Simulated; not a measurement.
# SrGaGeH under compression and expansion

```
CELL_PARAMETERS angstrom
4.22210 0.00000 0.00000
-2.11105 3.65645 0.00000
0.00000 0.00000 4.96910
ATOMIC_POSITIONS crystal
Sr 0.00000 0.00000 0.00000
Ga 0.66667 0.33333 0.55850
Ge 0.33333 0.66667 0.44020
H 0.66667 0.33333 0.90560
```

Conventional cell: a = 4.222 Å, b = 4.222 Å, c = 4.969 Å, α = 90.00°, β = 90.00°, γ = 120.00°. Around Sr (atom 1) lie 3 H at 2.48 Å. Ga (atom 2) is surrounded by 1 H at 1.72 Å. Ge (atom 3) is surrounded by 3 Ga at 2.51 Å. H (atom 4) is surrounded by 1 Ga at 1.72 Å.

The cell is COD entry 4124013, as deposited and not checked against the literature; nothing was relaxed.

All numbers are computed: DFT, PBEsol, all-electron LAPW, scalar-relativistic; DFT, PBEsol, PAW with the program's default frozen-core files, scalar-relativistic.

For LAPW: a Γ-centred 8×8×6 k mesh, Fermi–Dirac smearing of 0.03 eV, basis error target 1 meV/atom, no spin polarisation. PAW takes a cutoff of 420 eV at this cell (files made with PBE, cores remade for this functional). The runs share mesh, smearing and spin set-up. Plane-wave (PAW) pressures include the program's estimate of the Pulay term.

The cell above is scaled evenly, with fractional coordinates and shape held.

```tsv
V/V(cell)	V (Å³/atom)	P, LAPW (GPa)	P, PAW (GPa)	gap on the k mesh, LAPW (eV)
0.9600	18.411	1.01	1.01	0.47
0.9900	18.986	-0.78	-0.78	0.47
1.0000	19.178	-1.31	-1.31	0.42
1.0200	19.562	-2.29	-2.29	0.30
1.0600	20.329	-3.93	-3.93	0.09
```

Task: What do Birch–Murnaghan fits to the pressures give?

Result: LAPW: V0 = 18.72 Å³/atom, B0 = 58 GPa, B0′ = 4.6; PAW: V0 = 18.72 Å³/atom, B0 = 58 GPa, B0′ = 4.6.

PAW's V0 lies -0.01 % from the all-electron value and its B0 0.0 %. With shape and internal coordinates held, B0 is an upper bound to the relaxed modulus.

Run times: 10 timed runs behind this (inputs of 4 atoms) took 12 s to 2.8 min of wall time each (median 96 s), on one thread of Arm Neoverse V1 or Arm Neoverse V2. Launch command: `dft run input.yaml --threads 1 --pin off --max-ram 4096MiB --backend cpu --events-out ev --progress --plain --runs-dir out`. The hosts were shared, and the program was a development build.
